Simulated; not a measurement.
Relax this structure to zero stress and force, keeping its symmetry:

Space group P-3m1 (No. 164). a = 3.153 Å, b = 3.153 Å, c = 4.449 Å, α = 90.00°, β = 90.00°, γ = 120.00°
```
atom site symmetry x y z
  Ni    1a      -3m.  0.0000  0.0000  0.0000
   H    2d       3m.  0.3333  0.6667  0.4429
   O    2d       3m.  0.3333  0.6667  0.2241
```

Theory: DFT PBEsol, scalar-relativistic, plane waves, PAW.

Plane waves to 420 eV, a k mesh through Γ of 12×12×6 on the computed 5-atom cell and Gaussian smearing (0.02 eV); collinear spin from starting moments 1.76 0 0 0 0 μB.

Task: What does it relax to?

Result: The volume falls by 0.27 Å³/atom to 7.39 Å³/atom, and the energy falls by 3.4 meV/atom. The cell ends with a moment of 2.00 μB (only this magnetic start was tried). Final structure:
```yaml
crystal:
  lattice:
    - [3.11875, 0.00000, 0.00000]
    - [-1.55938, 2.70092, 0.00000]
    - [0.00000, 0.00000, 4.38784]
  atoms:
    - { symbol: Ni, position: [0.00000, 0.00000, 0.00000] }
    - { symbol: H, position: [0.33333, 0.66667, 0.44753] }
    - { symbol: H, position: [0.66667, 0.33333, 0.55247] }
    - { symbol: O, position: [0.33333, 0.66667, 0.22431] }
    - { symbol: O, position: [0.66667, 0.33333, 0.77569] }
```

Course of the relaxation (steps run on the plane waves of an earlier cell, and the basis is chosen afresh near the end, so energy and pressure can step there; trial steps that raised the energy were taken back; energies are free energies):

```tsv
step	E − E_final (meV/atom)	largest force component (eV/Å)	P (GPa)	V (Å³/atom)
1	3.4	0.513	-3.02	7.66
2	-0.2	0.246	-1.29	7.49
3	-1.1	0.019	0.01	7.43
4	-1.1	0.001	0.00	7.43
5	0.0	0.001	-0.22	7.43
6	-0.2	0.002	0.04	7.39
7	0.0	0.003	0.02	7.39
```

The cell holds one magnetic atom, so it can only be ferromagnetic; an antiferromagnetic order may lie lower. The cell holds layers, and where no dispersion correction was added their binding is poorly described.

Cost: 1 run of about 1.1 core-minutes, on Arm Neoverse V2 (shared hosts).